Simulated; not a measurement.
Density of states of SnAu (P6_3/mmc, a = 4.414 Å, b = 4.414 Å, c = 5.670 Å, α = 90.00°, β = 90.00°, γ = 120.00°), in states per eV and primitive cell, averaged over bins of 0.3 eV. All numbers below come from DFT PBE, scalar-relativistic, plane waves, PAW.

Settings: cutoff 420 eV, Γ-centred mesh 12×12×8 on the computed 4-atom cell, Gaussian smearing of 0.10 eV; no spin polarisation.

The cell is relaxed at this level. The states (both spins) are summed by tetrahedra on a 18×18×12 mesh at the self-consistent density. Energies are bin centres; the table starts no lower than −8 eV and ends at 6 eV, or lower where the solved bands end.

It is a metal at this level.

```tsv
E − E_F (eV)	total	Au 5d	Sn 5p	Sn 5s	Au 6s
-7.90	4.45	1.11	0.20	2.93	0.18
-7.60	1.23	0.42	0.05	0.70	0.04
-7.30	0.38	0.12	0.02	0.21	0.02
-7.00	0.45	0.20	0.06	0.11	0.08
-6.70	1.01	0.57	0.14	0.12	0.17
-6.40	1.53	1.08	0.15	0.12	0.17
-6.10	1.58	1.18	0.16	0.07	0.15
-5.80	5.25	4.19	0.78	0.05	0.20
-5.50	8.45	6.32	1.65	0.09	0.34
-5.20	6.80	5.54	0.93	0.06	0.23
-4.90	7.89	6.85	0.74	0.08	0.18
-4.60	12.45	11.31	0.62	0.14	0.30
-4.30	10.23	9.01	0.50	0.19	0.46
-4.00	5.77	4.83	0.35	0.22	0.30
-3.70	5.82	5.31	0.20	0.17	0.10
-3.40	1.99	1.20	0.36	0.29	0.10
-3.10	1.93	0.89	0.50	0.35	0.14
-2.80	1.31	0.48	0.41	0.25	0.13
-2.50	1.10	0.33	0.40	0.20	0.12
-2.20	1.06	0.27	0.44	0.18	0.11
-1.90	1.56	0.32	0.88	0.18	0.11
-1.60	1.78	0.31	1.11	0.18	0.11
-1.30	2.06	0.42	1.24	0.20	0.12
-1.00	2.64	0.65	1.42	0.28	0.20
-0.70	1.63	0.25	0.97	0.22	0.11
-0.40	1.40	0.19	0.87	0.18	0.08
-0.10	1.38	0.18	0.88	0.17	0.08
0.20	1.58	0.19	1.03	0.18	0.09
0.50	1.73	0.20	1.13	0.18	0.11
0.80	1.70	0.19	1.06	0.14	0.18
1.10	1.46	0.15	0.92	0.11	0.17
1.40	1.78	0.17	1.13	0.13	0.20
1.70	1.84	0.16	1.15	0.13	0.24
2.00	1.71	0.13	1.05	0.11	0.24
2.30	1.62	0.12	0.98	0.09	0.24
2.60	1.68	0.11	1.03	0.08	0.25
2.90	1.63	0.10	0.99	0.07	0.25
3.20	1.72	0.10	1.08	0.05	0.25
3.50	1.90	0.10	1.17	0.04	0.30
3.80	2.01	0.09	1.15	0.03	0.37
4.10	3.01	0.11	1.66	0.05	0.64
4.40	3.24	0.11	1.75	0.03	0.73
4.70	2.86	0.06	1.51	0.02	0.73
5.00	1.44	0.02	0.57	0.01	0.38
5.30	1.17	0.01	0.33	0.01	0.23
```

The columns after the total are the Löwdin projections on the occupied valence shells of the potentials. The rest of the total lies in shells that are empty in the free atom, which aren't projected, and between the atoms.

Spin-orbit coupling is left out, which matters for the bands of heavy elements.

Time and hardware: 3 timed runs behind this needed 5.2 to 88 s of wall time each, on one thread of AMD EPYC 7R43 (Zen 3), where recorded. Of these: PBE single point, 88 s. Launch command of the longest: `dft run input.yaml --threads 1 --pin off --max-ram 2560MiB --backend cpu --events-out ev --progress --plain --runs-dir out`. Some hosts were shared, so the times are rough. The program was a development build.
